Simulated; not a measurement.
**What DFT gives for SrMg2Sb2**

```
Mg Sb Sr
1.0
     4.68924    0.00000    0.00000
    -2.34462    4.06100    0.00000
     0.00000    0.00000    7.81207
Mg Sb Sr
2 2 1
Cartesian
  -0.0002 2.7075 4.9107
  2.3449 1.3535 2.9014
  -0.0002 2.7075 2.0085
  2.3449 1.3535 5.8036
  0.0000 0.0000 0.0000
```

The numbers come from plane-wave PAW DFT: PBE, no spin polarisation, 420 eV, 6×6×4 Γ-centred k points, fermi-dirac occupations (width 0.1 eV). Nothing was relaxed.

Task: Is it stable against the elements?

Result: -0.76 eV an atom against the elements' usual phases (free molecules for gases, crystals otherwise, with no correction for O₂ or N₂), so it is bound against them; other compounds may still compete. Relaxing would lower it.

Task: Which atom feels the largest force, and which way?

Result: The largest is on Sb3 (and as large on other atoms): 0.09 eV/Å, components (0.00, 0.00, -0.09). It makes 108° with the line to a nearest neighbour, Mg2 at 2.85 Å.

Task: Is there a gap, and of what kind?

Result: The gap is 0.98 eV, indirect (the least direct gap found is 1.63 eV).

Task: Give the Bader charges.

Result: Bader charges in e: Sr +1.37, Mg +1.48, Sb -2.16. In the mean Mg gives up most and Sb takes most.

Origin: a database entry at a rescaled volume. Caveats: no spin-orbit coupling, which can shift this gap by tenths of an eV.

The run behind this (5 atoms in its input) took 34 s of wall time on one thread (processor not recorded). The program was a development build.
